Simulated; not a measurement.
# Trial inputs on LiAg

The reference input for the program (plane-wave DFT with PAW):

```yaml
crystal:
  lattice:
    - [3.12274033, 0.0, 0.0]
    - [0.0, 3.12274033, 0.0]
    - [0.0, 0.0, 3.12274033]
  atoms:
    - { symbol: Li, position: [0.5, 0.5, 0.5] }
    - { symbol: Ag, position: [0.0, 0.0, 0.0] }
basis:
  ecutwfc: 420
kpoints:
  mp_grid: { grid: [6, 6, 6] }
hamiltonian:
  xc: pbe
scf:
  occupations: { method: gaussian, width: 0.1 }
output:
  forces: true
  stress: true
  eigenvalues: true
```

Command:

```bash
dft run input.yaml --threads 1 --pin off --max-ram 1331MiB --backend cpu --events-out ev --progress --plain --runs-dir out
```

The run converges in 6 SCF iterations on 20 irreducible k-points: pressure 3.16 GPa, no gap.

These settings were drawn at random to show what each does; none of the numbers is a converged property of the crystal. Each trial's input is given as a difference from the reference's; energies are extrapolated to zero smearing where there is one, and pressure is positive in compression. Charged cells sit in a uniform background, and their pressures hang on that convention.

Trial 1:

```diff
+total_charge: -40
 hamiltonian:
-  xc: pbe
+  xc: lda
 scf:
+  max_iter: 3
+  convergence: { accept_max_iter: true }
 output:
-  eigenvalues: true
+  eigenvalues: false
```

The run stops unconverged after 3 SCF iterations (the limit was accepted, so it prints numbers of an unconverged density).

Trial 2 (origin moved):

```diff
 crystal:
   atoms:
-    - { symbol: Li, position: [0.5, 0.5, 0.5] }
-    - { symbol: Ag, position: [0.0, 0.0, 0.0] }
+    - { symbol: Li, position: [0.673, 0.628, 0.942] }
+    - { symbol: Ag, position: [0.173, 0.128, 0.442] }
 kpoints:
-  mp_grid: { grid: [6, 6, 6] }
+  mp_grid: { grid: [3, 6, 1] }
 hamiltonian:
+  hubbard: { sites: [{ species: Ag, l: d, u_eff: 5.0 }], projectors: atomic }
 scf:
+  eigensolver: { kind: davidson }
+  max_iter: 98
 output:
+  dos: { method: smearing }
```

The run converges in 7 SCF iterations on 8 irreducible k-points: pressure -1.57 GPa, no gap. It warns that the count of filled bands differs between k-points; that the mesh lowers the symmetry. Under a U the state reached may not be the lowest.

Trial 3:

```diff
 basis:
-  ecutwfc: 420
+  ecutwfc: 340
 hamiltonian:
+  dispersion: d3bj
 scf:
-  occupations: { method: gaussian, width: 0.1 }
+  occupations: { method: gaussian }
+  mixing: { ndim: 6, preconditioner: kerker }
+  initial_density: { chi_scale: 0, normalization: atom }
+  convergence: { dr2_threshold: "1e-9 eV" }
+  max_iter: 56
+magnetization:
+  spin_polarized: true
+  initial_magnetization: 1.0
```

The run converges in 15 SCF iterations on 20 irreducible k-points: pressure -1.25 GPa, no gap, cell moment 0.00 μB. It warns that the cutoff lies under the recommended one, 420 eV for these potentials; that the starting moments were lost; that the SCF threshold is loose for the stress.

Trial 4:

```diff
 scf:
-  occupations: { method: gaussian, width: 0.1 }
+  occupations: { method: cold }
+  convergence: { dr2_threshold: "1e-6 eV" }
```

The run converges in 4 SCF iterations on 20 irreducible k-points: energy 0.20 meV per atom above the reference, pressure 3.24 GPa, no gap. It warns that the SCF threshold is loose for the forces; that the SCF threshold is loose for the stress.

Trial 5:

```diff
 hamiltonian:
-  xc: pbe
+  xc: pbesol
 scf:
-  occupations: { method: gaussian, width: 0.1 }
+  occupations: { method: gaussian, width: "0.02 Ry" }
+accuracy: medium
```

The run converges in 6 SCF iterations on 20 irreducible k-points: pressure -0.15 GPa, no gap.

Trial 6:

```diff
 scf:
-  occupations: { method: gaussian, width: 0.1 }
+  occupations: { method: gaussian, width: 0.0073 }
```

The run converges in 6 SCF iterations on 20 irreducible k-points: energy 0.11 meV per atom below the reference, pressure 3.24 GPa, no gap.

Trial 7 (atoms moved):

```diff
 crystal:
   atoms:
-    - { symbol: Li, position: [0.5, 0.5, 0.5] }
-    - { symbol: Ag, position: [0.0, 0.0, 0.0] }
+    - { symbol: Li, position: [0.4953412112, 0.499275028, 0.4888020842] }
+    - { symbol: Ag, position: [-0.0068935921, 0.0048807233, 0.0033107945] }
```

The run converges in 6 SCF iterations on 112 irreducible k-points: energy 1.59 meV per atom above the reference, pressure 3.20 GPa, largest force 0.130 eV/Å, no gap.

Trial 8:

```diff
 hamiltonian:
+  dispersion: d3bjatm
+magnetization:
+  spin_polarized: true
+  initial_magnetization: 5.0
```

The run converges in 15 SCF iterations on 20 irreducible k-points: pressure -0.53 GPa, no gap, cell moment 0.00 μB. It warns that the starting moments were lost.

Timing: 9 timed runs behind this (inputs of 2 atoms; 1 unconverged or failed) lasted 1.6 to 8.8 s of wall time each (median 1.8 s), on one thread (processor not recorded). Among them: PBE single point (4 runs), 1.6 to 7.3 s each; PBEsol single point, 1.8 s; PBE+U single point, 1.8 s; PBE+D3(BJ) single point, 4.6 s; PBE+D3(BJ)+ATM single point, 4.8 s. This isn't a like-for-like benchmark. The program was a development build.
